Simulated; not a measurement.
Level of theory: DFT r2SCAN, scalar-relativistic, plane waves, PAW.

Structure of CoGe:

```
Co Ge
1.0
     5.80330   -1.85712    0.01162
     5.80330    1.85712    0.01162
    -0.79282    0.00000    4.80933
Co Ge
4 4
Direct
  0.00000 0.00000 0.00000
  0.00000 0.00000 0.50000
  0.80459 0.80459 0.67471
  0.19541 0.19541 0.32529
  0.81621 0.81621 0.18228
  0.18379 0.18379 0.81772
  0.56854 0.56854 0.27983
  0.43146 0.43146 0.72017
```

Settings: cutoff 500 eV, Γ-centred mesh 10×10×8 on the computed 8-atom cell, Gaussian smearing of 0.10 eV; no spin polarisation.

Levels along Γ–C | C2–Y2–Γ–M2–D | D2–A–Γ | L2–Γ–V2, in eV from the Fermi level, sorted by energy at each point. Points in fractions of the primitive reciprocal vectors: Γ (0.000 0.000 0.000), C (-0.276 0.276 0.000), C2 (-0.724 -0.276 0.000), Y2 (-0.500 -0.500 0.000), M2 (-0.500 -0.500 0.500), D (-0.734 -0.266 0.500), D2 (-0.266 0.266 0.500), A (0.000 0.000 0.500), L2 (-0.500 0.000 0.500), V2 (-0.500 0.000 0.000).
```tsv
point	k (1/Å, with 2π)	band 59	band 60	band 61	band 62	band 63	band 64	band 65
Γ	0.000	-0.53	-0.49	-0.21	0.73	0.98	1.03	1.74
-	0.134	-0.54	-0.51	-0.20	0.67	0.69	0.81	1.77
-	0.267	-0.56	-0.54	-0.24	0.26	0.28	0.77	1.69
-	0.401	-0.59	-0.59	-0.43	-0.06	-0.03	0.76	1.28
-	0.534	-0.73	-0.62	-0.61	-0.31	-0.28	0.57	0.78
-	0.668	-0.70	-0.69	-0.63	-0.51	-0.48	-0.14	0.74
-	0.801	-0.82	-0.74	-0.70	-0.64	-0.54	-0.53	0.74
C	0.935	-0.83	-0.82	-0.64	-0.56	-0.53	-0.52	0.74
C2	0.935	-0.83	-0.82	-0.64	-0.56	-0.53	-0.52	0.74
-	1.043	-0.76	-0.63	-0.61	-0.54	-0.46	-0.08	0.74
-	1.151	-0.63	-0.61	-0.52	-0.43	-0.14	0.48	0.73
-	1.259	-0.59	-0.56	-0.47	-0.25	0.38	0.70	1.02
-	1.367	-0.57	-0.49	-0.44	-0.17	0.67	1.01	1.38
-	1.475	-0.55	-0.43	-0.42	-0.19	0.64	1.51	1.72
-	1.583	-0.54	-0.42	-0.37	-0.24	0.61	1.50	2.20
Y2	1.692	-0.53	-0.42	-0.34	-0.28	0.60	1.48	2.30
-	1.770	-0.53	-0.42	-0.32	-0.27	0.61	1.50	2.36
-	1.848	-0.53	-0.42	-0.26	-0.25	0.63	1.56	2.32
-	1.927	-0.53	-0.43	-0.24	-0.13	0.66	1.61	2.15
-	2.005	-0.53	-0.45	-0.24	0.07	0.68	1.65	2.03
-	2.083	-0.53	-0.47	-0.23	0.34	0.70	1.69	1.78
-	2.162	-0.53	-0.49	-0.21	0.65	0.72	1.38	1.72
Γ	2.240	-0.53	-0.49	-0.21	0.73	0.98	1.03	1.74
-	2.352	-0.56	-0.39	-0.21	0.77	0.78	1.36	1.72
-	2.464	-0.62	-0.25	-0.15	0.65	0.93	1.61	1.82
-	2.575	-0.69	-0.26	0.04	0.61	1.10	1.55	2.37
-	2.687	-0.73	-0.30	0.20	0.67	1.15	1.78	2.83
-	2.799	-0.77	-0.36	0.36	0.83	1.09	2.28	2.36
-	2.911	-0.76	-0.42	0.49	1.07	1.07	1.82	2.15
M2	3.022	-0.75	-0.45	0.55	1.11	1.26	1.58	1.85
-	3.135	-0.78	-0.43	0.63	0.99	1.14	1.30	2.00
-	3.248	-0.82	-0.42	0.47	0.82	0.97	1.19	2.08
-	3.361	-0.84	-0.45	-0.02	0.57	1.22	1.28	2.06
-	3.474	-0.81	-0.53	-0.41	0.30	1.01	1.22	1.76
-	3.587	-0.77	-0.67	-0.64	-0.02	0.45	0.63	1.65
-	3.700	-0.88	-0.74	-0.66	-0.41	-0.16	0.23	1.43
D	3.813	-0.86	-0.82	-0.65	-0.60	-0.59	-0.05	1.25
D2	3.813	-0.86	-0.82	-0.65	-0.60	-0.59	-0.05	1.25
-	3.942	-0.92	-0.78	-0.68	-0.55	-0.49	-0.26	1.08
-	4.071	-0.89	-0.79	-0.57	-0.42	-0.33	-0.08	0.94
-	4.199	-0.78	-0.72	-0.57	-0.22	0.03	0.34	0.89
-	4.328	-0.75	-0.62	-0.05	-0.02	0.60	0.74	0.95
-	4.457	-0.76	-0.49	0.09	0.71	0.78	1.20	1.40
-	4.585	-0.74	-0.43	0.15	0.76	1.52	1.64	2.25
A	4.714	-0.73	-0.42	0.17	0.75	1.97	2.01	2.36
-	4.808	-0.72	-0.43	0.16	0.76	1.80	1.90	2.36
-	4.901	-0.66	-0.47	0.12	0.77	1.52	1.65	2.15
-	4.994	-0.55	-0.53	0.04	0.80	1.28	1.40	1.85
-	5.087	-0.59	-0.44	-0.08	0.81	1.11	1.28	1.56
-	5.181	-0.60	-0.33	-0.25	0.78	1.00	1.31	1.36
-	5.274	-0.56	-0.43	-0.24	0.74	0.96	1.13	1.58
Γ	5.367	-0.53	-0.49	-0.21	0.73	0.98	1.03	1.74
L2	5.367	-0.85	-0.83	-0.69	-0.59	-0.52	-0.10	0.99
-	5.521	-0.86	-0.73	-0.62	-0.56	-0.39	-0.08	0.92
-	5.675	-0.73	-0.71	-0.57	-0.34	-0.21	0.13	0.98
-	5.829	-0.72	-0.60	-0.30	-0.11	-0.04	0.52	1.20
-	5.982	-0.64	-0.43	-0.24	0.17	0.22	1.15	1.18
-	6.136	-0.65	-0.32	-0.26	0.36	0.55	0.94	1.74
-	6.290	-0.57	-0.42	-0.22	0.68	0.76	0.91	1.75
Γ	6.444	-0.53	-0.49	-0.21	0.73	0.98	1.03	1.74
-	6.571	-0.54	-0.50	-0.20	0.60	0.72	0.92	1.76
-	6.698	-0.56	-0.53	-0.23	0.16	0.54	0.77	1.74
-	6.825	-0.58	-0.56	-0.39	-0.10	0.21	0.77	1.47
-	6.952	-0.62	-0.60	-0.58	-0.26	-0.09	0.73	0.93
-	7.079	-0.73	-0.64	-0.62	-0.43	-0.38	0.19	0.79
-	7.206	-0.83	-0.64	-0.63	-0.60	-0.49	-0.42	0.74
V2	7.333	-0.92	-0.85	-0.70	-0.64	-0.54	-0.52	0.72
```

A ferromagnetic start lost its moments in a first run, so spin was left out; other magnetic orders weren't tried.

Cost: 1 run of about 16 core-minutes, on Arm Neoverse V2 (shared hosts).